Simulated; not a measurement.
Input and command of a calculation (plane waves; scalar-relativistic PAW potentials unless the input names others):

```yaml
crystal:
  lattice:
    - [-4.2163272389, -4.2163272389, 4.2163272389]
    - [4.2163272389, 4.2163272389, 4.2163272389]
    - [-4.2163272389, 4.2163272389, -4.2163272389]
  atoms:
    - { symbol: Pt, position: [0.25, 0.5, 0.25] }
    - { symbol: Ni, position: [0.5031875096, 0.5, -0.0031875096], spin: 1.6 }
    - { symbol: Ni, position: [0.25, 0.7531875096, -0.0031875096], spin: 1.6 }
    - { symbol: Ni, position: [0.75, 0.5, 0.75], spin: 1.6 }
    - { symbol: Ni, position: [0.5031875096, 0.7531875096, 0.7563750191], spin: 1.6 }
    - { symbol: Ni, position: [0.25, 0.0, 0.75], spin: 1.6 }
    - { symbol: Ni, position: [-0.0031875096, 0.5, 0.5031875096], spin: 1.6 }
    - { symbol: Ni, position: [0.7563750191, 0.7531875096, 0.5031875096], spin: 1.6 }
    - { symbol: Ni, position: [0.5031875096, 0.0063750191, 0.5031875096], spin: 1.6 }
    - { symbol: Ni, position: [0.25, 0.2468124904, 0.5031875096], spin: 1.6 }
    - { symbol: Ni, position: [-0.0031875096, 0.7531875096, 0.25], spin: 1.6 }
    - { symbol: Ni, position: [0.75, 0.0, 0.25], spin: 1.6 }
    - { symbol: Ni, position: [0.5031875096, 0.2468124904, 0.25], spin: 1.6 }
    - { symbol: Ni, position: [-0.0031875096, -0.0063750191, -0.0031875096], spin: 1.6 }
    - { symbol: Ni, position: [0.7436249809, 0.2468124904, -0.0031875096], spin: 1.6 }
    - { symbol: Ni, position: [-0.0031875096, 0.2468124904, 0.7436249809], spin: 1.6 }
    - { symbol: O, position: [0.000510055, 0.5, 0.000510055], spin: 0.32 }
    - { symbol: O, position: [0.25, 0.5, 0.75], spin: 0.32 }
    - { symbol: O, position: [0.0, 0.75, 0.75], spin: 0.32 }
    - { symbol: O, position: [0.499489945, 0.5, 0.499489945], spin: 0.32 }
    - { symbol: O, position: [0.25, 0.749489945, 0.499489945], spin: 0.32 }
    - { symbol: O, position: [0.0, 0.0, 0.5], spin: 0.32 }
    - { symbol: O, position: [0.75, 0.5, 0.25], spin: 0.32 }
    - { symbol: O, position: [0.499489945, 0.749489945, 0.25], spin: 0.32 }
    - { symbol: O, position: [0.25, 0.0, 0.25], spin: 0.32 }
    - { symbol: O, position: [0.000510055, 0.250510055, 0.25], spin: 0.32 }
    - { symbol: O, position: [0.75, 0.75, 0.0], spin: 0.32 }
    - { symbol: O, position: [0.5, 0.0, 0.0], spin: 0.32 }
    - { symbol: O, position: [0.25, 0.250510055, 0.000510055], spin: 0.32 }
    - { symbol: O, position: [0.75, 0.0, 0.75], spin: 0.32 }
    - { symbol: O, position: [0.5, 0.25, 0.75], spin: 0.32 }
    - { symbol: O, position: [0.75, 0.25, 0.5], spin: 0.32 }
basis:
  ecutwfc: 420
  xc_grid: 2
kpoints:
  mp_grid: { grid: [2, 2, 2], shift: [0.5, 0.5, 0.5] }
hamiltonian:
  xc: pbe
scf:
  occupations: { method: gaussian, width: 0.1 }
output:
  forces: true
  eigenvalues: true
magnetization:
  spin_polarized: true
```

```bash
dft run input.yaml --threads 4 --pin off --max-ram 10240MiB --backend cpu --events-out ev --progress --plain --runs-dir out
```

Abridged log:
```
Pseudopotentials: kind: paw
Pseudopotential: Pt, paw, valence charge 18, recommended cutoff 420 eV (normal)
Pseudopotential: Ni, paw, valence charge 18, recommended cutoff 420 eV (normal)
Pseudopotential: O, paw, valence charge 6, recommended cutoff 420 eV (normal)
Functional definition: PBE
Crystal: 32 atoms, lattice volume = 299.822 Å³
Basis set: ecut = 420 eV, 5895 PW (Γ), exchange–correlation on 100×100×100 points (8 copies of the dense FFT grid, shifted against one another)
Bands: 248, of which v1, the nominal top of the filled ones, is band 192 counted from 1 (191 counted from 0)
Symmetry: 48 space group operations
Space group: Im-3m (ITA 229), of the structure as read, at distance tolerance 6.7e-5 Å
Magnetic group: BNS 229.140 (UNI 1642), of the structure as read, at distance tolerance 6.7e-5 Å
k-points: 2 of 8
Initial density: superposition of atomic densities (chi_scale 0.1, normalization cell, long waves kept (reshape's long-wave potential 0.15 eV rms))
Starting moments: Σ|m| = 29.12 μB on 31 of 32 sites
Initial wavefunctions: pseudopotential atomic-orbital guess
Functional: x = pbe(κ = 0.804, μ = 0.21951497), c = pbe(β = 0.06672455)
SCF iter   1: F=—  HF=-109156.063389 eV  |F-HF|=—  |Δ(HF+E_count)|=         —  Δρ=2.61e-1 (↑1.09e-1 ↓2.61e-1) dr2=4.49e2  dr2_m=2.68e1  M=12.387 μB ∫|m|=12.420 μB  β_m=0.30  ethr=3.10e-3  ⟨swp⟩=5.5  Hψ=3142  notcnv=0
Mixer restart at iter 1: flushing history
spin=Collinear: Kerker preconditioning applied to the charge; magnetization (m = ρ↑ − ρ↓) channel mixes plain (no charge-response kernel on spin).
SCF iter   2: F=—  HF=-109158.838603 eV  |F-HF|=—  |Δ(HF+E_count)|=    2.78e0  Δρ=1.18e-1 (↑8.18e-2 ↓1.18e-1) dr2=2.74e1  dr2_m=2.10e1  M=8.029 μB ∫|m|=8.318 μB  β_m=0.35  ethr=3.10e-3  ⟨swp⟩=3.5  Hψ=2048  notcnv=0  defer=150
spin=Collinear: Resta preconditioning applied to the charge; magnetization (m = ρ↑ − ρ↓) channel mixes plain (no charge-response kernel on spin).
SCF iter   3: F=—  HF=-109160.391267 eV  |F-HF|=—  |Δ(HF+E_count)|=    1.55e0  Δρ=7.22e-2 (↑4.41e-2 ↓7.22e-2) dr2=1.14e1  dr2_m=7.23e0  M=8.573 μB ∫|m|=8.877 μB  β_m=0.54  ethr=3.10e-3  ⟨swp⟩=2.0  Hψ=1491  notcnv=0  defer=150
SCF iter   4: F=—  HF=-109168.429653 eV  |F-HF|=—  |Δ(HF+E_count)|=         —  Δρ=2.31e-2 (↑2.30e-2 ↓2.31e-2) dr2=3.16e0  dr2_m=9.30e-1  M=11.940 μB ∫|m|=12.221 μB  β_m=0.54  ethr=2.97e-3  ⟨swp⟩=2.2  Hψ=1375  notcnv=0  defer=150
Mixer restart at iter 4: flushing history
SCF iter   5: F=—  HF=-109171.443573 eV  |F-HF|=—  |Δ(HF+E_count)|=         —  Δρ=8.46e-2 (↑6.19e-2 ↓8.46e-2) dr2=2.06e0  dr2_m=1.44e1  M=21.064 μB ∫|m|=21.426 μB  β_m=0.54  ethr=8.23e-4  ⟨swp⟩=2.0  Hψ=1514  notcnv=0  defer=150
   ...
SCF iter  17: F=—  HF=-109172.267483 eV  |F-HF|=—  |Δ(HF+E_count)|=   4.48e-8  Δρ=4.53e-6 (↑2.50e-6 ↓4.53e-6) dr2=1.11e-7  dr2_m=3.63e-9  M=23.553 μB ∫|m|=24.173 μB  β_m=0.85  ethr=2.14e-10  ⟨swp⟩=2.0  Hψ=1260  notcnv=0  defer=146
SCF iter  18: F=—  HF=-109172.267483 eV  |F-HF|=—  |Δ(HF+E_count)|=   1.31e-8  Δρ=3.43e-6 (↑1.05e-6 ↓3.43e-6) dr2=4.22e-8  dr2_m=6.03e-9  M=23.553 μB ∫|m|=24.173 μB  β_m=0.91  ethr=2.88e-11  ⟨swp⟩=2.5  Hψ=1598  notcnv=0  defer=146
SCF iter  19: F=-109172.267483 eV  HF=-109172.267483 eV  |F-HF|=2.36e-8  |Δ(HF+E_count)|=   1.41e-9  Δρ=2.80e-6 (↑5.70e-7 ↓2.80e-6) dr2=2.61e-8  dr2_m=3.82e-9  M=23.553 μB ∫|m|=24.173 μB  ethr=1.10e-11  ⟨swp⟩=8.0  Hψ=4421  notcnv=0
SCF 1 converged in 19 iterations: F = -109172.267483 eV  dr2 = 2.61e-8
WARN: an SCF from ferrimagnetic starting moments (0.00, -1.60, -1.60, 1.60, -1.60, 1.60, -1.60, 1.60, 1.60, -1.60, 1.60, -1.60, 1.60, 1.60, 1.60, -1.60, 0.32, 0.32, 0.32, 0.32, 0.32, 0.32, 0.32, 0.32, 0.32, 0.32, 0.32, 0.32, 0.32, 0.32, 0.32, 0.32 Bohr magnetons, atom by atom) was not made, by what the run has read of turns of its moments that order reads lower: the deck asks for what bars it, or types moments that do (magnetization.spin_polarized, in the input reference, names some of the keys), or the run goes by scf.lower_state_search: light, the default, which as a rule tries one only behi ...
SCF converged after 19 iterations
Magnetization: 23.5530 μB (203.7765 up, 180.2235 down)
Absolute magnetization: 24.1651 μB (∫|ρ↑−ρ↓|, with the PAW one-centre terms)
Spin contamination: 0.2742 ħ² per cell (⟨S²⟩ above its minimum at these occupations)
Per-site moments (μB) at R_I (Å): [(-0.19011891, 0.86784328), (1.29919644, 0.85860143), (1.29919644, 0.85860143), (1.36095081, 0.86961749), (1.29919644, 0.85860143), (1.36095081, 0.86961749), (1.29919644, 0.85860143), (1.29919644, 0.85860143), (1.29919644, 0.85860143), (1.29919644, 0.85860143), (1.29919644, 0.85860143), (1.36095081, 0.86961749), (1.29919644, 0.85860143), (1.29919644, 0.85860143), (1.29919644, 0.85860143), (1.29919644, 0.85860143), (0.15515718, 0.86784328), (0.22688032, 0.86975884), (0.24979830, 0.85860143), (0.15515718, 0.86784328), (0.15515718, 0.86784328), (0.24979830, 0.858 ...
Free energy (F): -109172.267483 eV
Harris-Foulkes:  -109172.267483 eV  (|F-HF|=2.36e-8)
Internal energy: -109172.179601 eV  (E = F + TS)
E sigma→0 (E₀):  -109172.223542 eV
Entropy (-TS):   -0.087882 eV (-2.746 meV/atom)
Fermi energy:    14.549291 eV
--- Forces (eV/Å), atoms counted from 1 ---
  atom   1  Pt     0.00000000     0.00000000     0.00000000
  atom   2  Ni     0.00000000    -0.00464420     0.00464420
  atom   3  Ni     0.00464420     0.00000000     0.00464420
  atom   4  Ni     0.00000000     0.00000000     0.00000000
  atom   5  Ni    -0.00464420     0.00464420     0.00000000
  atom   6  Ni     0.00000000     0.00000000     0.00000000
  atom   7  Ni     0.00000000     0.00464420    -0.00464420
  atom   8  Ni    -0.00464420     0.00000000     0.00464420
  atom   9  Ni     0.00000000     0.00464420     0.00464420
  atom  10  Ni    -0.00464420     0.00000000    -0.00464420
  atom  11  Ni     0.00464420     0.00464420     0.00000000
  atom  12  Ni     0.00000000     0.00000000     0.00000000
  atom  13  Ni    -0.00464420    -0.00464420     0.00000000
  atom  14  Ni     0.00000000    -0.00464420    -0.00464420
  atom  15  Ni     0.00464420     0.00000000    -0.00464420
  atom  16  Ni     0.00464420    -0.00464420     0.00000000
  atom  17  O      0.06287281     0.00000000     0.00000000
  atom  18  O      0.00000000     0.00000000     0.00000000
  atom  19  O      0.00000000     0.00000000     0.00000000
  atom  20  O     -0.06287281     0.00000000     0.00000000
  atom  21  O      0.00000000     0.06287281     0.00000000
  atom  22  O      0.00000000     0.00000000     0.00000000
  atom  23  O      0.00000000     0.00000000     0.00000000
  atom  24  O      0.00000000     0.00000000     0.06287281
  atom  25  O      0.00000000     0.00000000     0.00000000
  atom  26  O      0.00000000     0.00000000    -0.06287281
  atom  27  O      0.00000000     0.00000000     0.00000000
  atom  28  O      0.00000000     0.00000000     0.00000000
  atom  29  O      0.00000000    -0.06287281     0.00000000
  atom  30  O      0.00000000     0.00000000     0.00000000
  atom  31  O      0.00000000     0.00000000     0.00000000
  atom  32  O      0.00000000     0.00000000     0.00000000
```

Apart from outputs, empty bands and the relaxation, which only the reference makes, the input differs from a reference run on usual settings in kpoints.mp_grid.grid: [5, 5, 5] → [2, 2, 2]; kpoints.mp_grid.shift: [0.0, 0.0, 0.0] → [0.5, 0.5, 0.5]. The reference, at the same geometry, ended its own course with largest force 0.003 eV/Å, no gap on the mesh. This run converged in 19 SCF iterations with an energy at zero smearing 6.97 meV/atom below the reference's, largest force 0.063 eV/Å, no gap on the mesh. Its k mesh is looser than usual, and the result moved.

Moments start parallel, and another magnetic order may lie lower. No Hubbard U is used, which oxides and halides of open 3d shells often need for their gap.

It took 22 s on 4 threads of Arm Neoverse V1 (shared host), peak memory 1.4 GiB.